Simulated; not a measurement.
Runs of the program on Tl. Symmetry: P6_3/mmc, No. 194, hexagonal system. Conventional cell: a = 3.456 Å, b = 3.456 Å, c = 5.525 Å, α = 90.00°, β = 90.00°, γ = 120.00°. Tl (site symmetry -6m2) is surrounded by 12 Tl at 3.41 to 3.46 Å.

| task | level | cell | cutoff (eV) | pressure (GPa) |
| --- | --- | --- | --- | --- |
| relaxation of cell and atoms | LDA | relaxed to 2 GPa | - | 2.0 |
| relaxation of cell and atoms | LDA | relaxed to 30 GPa | - | 30.0 |
| relaxation of cell and atoms | LDA | relaxed to 20 GPa | - | 20.0 |
| band structure | RPBE | as given | 167 | (b) |
| band structure | PBEsol | as given | 167 | 0.2 |
| band structure | BLYP | as given | 167 | 7.2 |
| band structure | r2SCAN | as given | 167 | 2.1 |
| band structure | revPBE | as given | 167 | (a) |
| band structure | LDA | as given | 167 | -1.6 |
| relaxation of cell and atoms | LDA | relaxed to 5 GPa | - | 5.0 |
| relaxation of cell and atoms | LDA | relaxed | - | 0.0 |
| relaxation of cell and atoms | LDA | relaxed to 10 GPa | - | 10.0 |

Alike in all rows: potentials or basis all-electron LAPW, scalar-relativistic; no spin polarisation; k mesh 9 × 9 × 5; smearing fermi-dirac 0.05 eV; basis error allowed 0.001 eV/atom.

Question: Fill in the values left out.

Answer: (a) 4.8; (b) 5.4.

Runs at the PBE level aren't shown here.

Wall time of the runs with 2 atoms in the input: LDA band structure, 16 s; PBEsol band structure, 17 s; RPBE band structure, 18 s; revPBE band structure, 18 s; BLYP band structure, 18 s; r2SCAN band structure, 21 s; LDA cell relaxation (6 runs), 48 to 70 s each. They ran on one thread of Arm Neoverse V1. This isn't a like-for-like benchmark. The hosts were shared with other jobs. The program was a development build.
